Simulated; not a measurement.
# Response of Ga2Pt to small distortions

```
CELL_PARAMETERS angstrom
0.00000 2.95550 2.95550
2.95550 0.00000 2.95550
2.95550 2.95550 0.00000
ATOMIC_POSITIONS crystal
Ga 0.25000 0.25000 0.25000
Ga 0.75000 0.75000 0.75000
Pt 0.00000 0.00000 0.00000
```

Atom numbers follow the list: Ga1, Ga2, Pt3.

The cell is COD entry 9009033, as deposited and not checked against the literature; nothing was relaxed.

Spin–orbit coupling is left out, though it moves levels of the heavy atoms by tenths of an eV or more.

Theory: DFT, PBEsol, all-electron LAPW, scalar-relativistic.

The runs use a Γ-centred 12×12×12 k mesh, Fermi–Dirac smearing of 0.05 eV, basis error target 1 meV/atom, no spin polarisation.

The unchanged cell is at 0.63 GPa.

In a metal, stresses and small energies carry noise from the k mesh.

x, y and z are the Cartesian axes of the cell as listed; fractional coordinates follow a strain, and an engineering shear is twice the off-diagonal strain component.

(1) With this change (equal xy, yz and zx engineering shear strains of -2 %), what becomes of the energy and stress and forces?

(2) With this change (equal xy, yz and zx engineering shear strains of -1 %), what becomes of the energy and stress and forces?

(3) With this change (equal xy, yz and zx engineering shear strains of +1 %), what becomes of the energy and stress and forces?

(4) With this change (equal xy, yz and zx engineering shear strains of +2 %), what becomes of the energy and stress and forces?

## Answers

(1) Energy change +6 meV/atom; stress change (xx, yy, zz, yz, xz, xy) 0.23, 0.23, 0.23, 1.91, 1.91, 1.91 GPa, compression positive; change of the force on Ga1 (0.176, 0.176, 0.176) eV/Å.

(2) Energy change +1 meV/atom; stress change (xx, yy, zz, yz, xz, xy) 0.06, 0.06, 0.06, 0.93, 0.93, 0.93 GPa, compression positive; change of the force on Ga1 (0.084, 0.084, 0.084) eV/Å.

(3) Energy change +1 meV/atom; stress change (xx, yy, zz, yz, xz, xy) 0.06, 0.06, 0.06, -0.83, -0.83, -0.83 GPa, compression positive; change of the force on Ga1 (-0.080, -0.080, -0.080) eV/Å.

(4) Energy change +5 meV/atom; stress change (xx, yy, zz, yz, xz, xy) 0.22, 0.22, 0.22, -1.56, -1.56, -1.56 GPa, compression positive; change of the force on Ga1 (-0.154, -0.154, -0.154) eV/Å.

Timing: 5 timed runs behind this (inputs of 3 atoms) took 2.4 to 3.5 min of wall time each (median 3 min), on one thread of Arm Neoverse V1. Launch command: `dft run input.yaml --threads 1 --pin off --max-ram 4096MiB --backend cpu --events-out ev --progress --plain --runs-dir out`. The hosts were shared, and the program was a development build.
